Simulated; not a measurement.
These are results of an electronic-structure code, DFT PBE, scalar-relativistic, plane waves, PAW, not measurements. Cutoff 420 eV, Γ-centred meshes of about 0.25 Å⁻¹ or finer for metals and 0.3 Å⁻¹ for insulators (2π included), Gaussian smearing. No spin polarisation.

Relaxed structures of CsH, with energies over the first row. Coordination counts H atoms around Cs (those within 1.25 times the shortest such distance or 1.15 times the sum of covalent radii; a plus sign parts nearer from farther groups).

```csv
#,form,sites,V (Å³/atom),coordination,ΔE (meV/atom)
1,"rock salt type, Fm-3m",Cs 4a; H 4b,33.5,Cs 6,0
2,"nickel arsenide type, P6_3/mmc",Cs 2a; H 2c,33.3,Cs 6,31
3,"tungsten carbide type, P-6m2",Cs 1b; H 1e,32.5,Cs 6,32
4,Cmcm,Cs 4c; H 4c,31.0,Cs 5+2,42
5,"caesium chloride type, Pm-3m",Cs 1b; H 1a,28.6,Cs 8,51
```

A further structure, relaxed alike:

```
CELL_PARAMETERS angstrom
5.33561 0.00000 0.00000
-2.66781 4.62077 0.00000
0.00000 0.00000 6.41549
ATOMIC_POSITIONS crystal
Cs 0.33333 0.66667 0.75000
Cs 0.66667 0.33333 0.25000
H 0.33333 0.66667 0.25000
H 0.66667 0.33333 0.75000
```

Problem. Where does it fall in the ranking, and at what energy?

Solution. It falls between rows 1 and 2, 22 meV/atom above row 1, with space group P6_3/mmc (No. 194) and 39.5 Å³/atom. Counting H atoms around Cs, this cell has Cs 5 and row 1 has Cs 6. Cs has 5 H at 3.08–3.21 Å; H has 5 Cs at 3.08–3.21 Å.

With hydrogen, zero-point motion can shift such differences by 10 meV/atom or more. With atoms moved at random, row 1, row 2 and the further cell came back. Row 3, row 4 and row 5 had no clear such test and can be saddle points. Row 1 has the structure into which a cell as deposited in COD relaxes.

Wall-clock times, where recorded: PBE cell relaxation (8 runs, 2 to 4 atoms), 3 to 56 s each on one thread; PBE phonon run, 89 s on 3 threads. They ran on Arm Neoverse V1. Launch command of the longest: `dft run input.yaml --threads 3 --pin off --max-ram 7680MiB --backend cpu --events-out ev --progress --plain --runs-dir out`. The times give a sense of scale, and aren't a controlled comparison. The hosts were shared with other jobs. The program was a development build.
